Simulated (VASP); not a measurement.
H11Cl4O4 (a cell with a defect): single point with PBE

The system is H11Cl4O4 (a cell with a defect).

```
CELL_PARAMETERS angstrom
-4.78187 -2.76081 3.48319
4.78187 -2.76081 3.48319
0.00000 5.52163 3.48319
ATOMIC_POSITIONS crystal
H 0.32908 0.46258 0.42785
H 0.50827 0.33099 0.47519
H 0.46872 0.47175 0.25223
H 0.80904 0.97701 0.48608
H 0.96186 0.78227 0.48305
H 0.98241 0.97228 0.31917
H 0.74153 0.43339 0.95344
H 0.91681 0.29396 0.99419
H 0.32420 0.98179 0.97527
H 0.46285 0.80055 0.98683
H 0.49214 0.01703 0.82228
Cl 0.04579 0.99585 0.04234
Cl 0.41557 0.50624 0.98563
Cl 0.53658 0.05145 0.53060
Cl 0.05047 0.49634 0.50205
O 0.48004 0.47142 0.41137
O 0.95037 0.94293 0.46382
O 0.90200 0.43582 0.94893
O 0.48309 0.96038 0.96415
```

```json
{"Program": "VASP 6.6.1", "Task": "single point", "Functional": "PBE", "Potentials or basis": "VASP PAW PBE potentials, release 64 (H, Cl, O)", "Cutoff": "520 eV", "k mesh": "2 × 2 × 2", "Occupations": "fermi-dirac, width 0.05 eV", "Spin": "no spin polarisation"}
```

The largest force is 3.256 eV/Å. The band gap on the k mesh is 3.78 eV, indirect (least direct gap 3.81 eV).

Forces in eV/Å, atoms in the order of the input:
```
H    1.856  0.964 -0.062
H   -0.118 -1.142  0.062
H   -0.567 -0.703 -0.190
H    1.210  0.548 -0.200
H   -0.032 -0.552  0.356
H   -0.264 -0.816 -0.266
H   -1.301 -1.336  1.433
H    0.193 -0.806  0.582
H    0.187  0.469  0.726
H   -0.610 -1.109 -0.231
H   -1.316 -0.238 -0.350
Cl  -0.174 -0.124  0.014
Cl   0.143 -0.369  0.266
Cl   0.323  0.252 -0.004
Cl   0.499 -0.382  0.046
O   -1.018  1.092  0.361
O   -1.917  0.836  0.062
O    1.321  2.228 -1.973
O    1.584  1.188 -0.632
```

Levels at points of the mesh, in eV from the valence-band top:
```tsv
k point	band 30	band 31	band 32	band 33	band 34	band 35
(0.00, 0.00, 0.00)	-1.00	-0.83	-0.03	3.78	5.52	6.11
(0.50, 0.00, 0.00)	-1.03	-0.90	0.00	4.74	5.38	5.99
(0.00, 0.50, 0.00)	-1.07	-0.84	-0.03	4.88	5.51	6.39
(0.00, 0.00, 0.50)	-0.97	-0.61	-0.38	4.96	5.08	6.44
(0.50, 0.50, 0.00)	-1.10	-0.91	0.00	5.61	6.08	6.20
(0.50, 0.00, 0.50)	-1.04	-0.55	-0.38	5.49	5.79	6.15
(0.00, 0.50, 0.50)	-1.00	-0.57	-0.38	5.82	6.04	6.24
(0.50, 0.50, 0.50)	-1.02	-0.54	-0.38	5.89	6.19	6.57
```

Run time: 110 s on 1 thread of Intel(R) Xeon(R) Platinum 8559C (Emerald Rapids), with other jobs on the host, peak memory 0.37 GiB.

Caveat: the k mesh is coarse (spacing up to 0.48 Å⁻¹), so the values aren't converged; the cell carries a net charge on a neutralising background, which shifts energy and pressure; the cell is charged against a uniform background, so pressure and absolute levels hang on convention. Expect the measured gap to be larger: semilocal functionals such as PBE lack the derivative discontinuity.
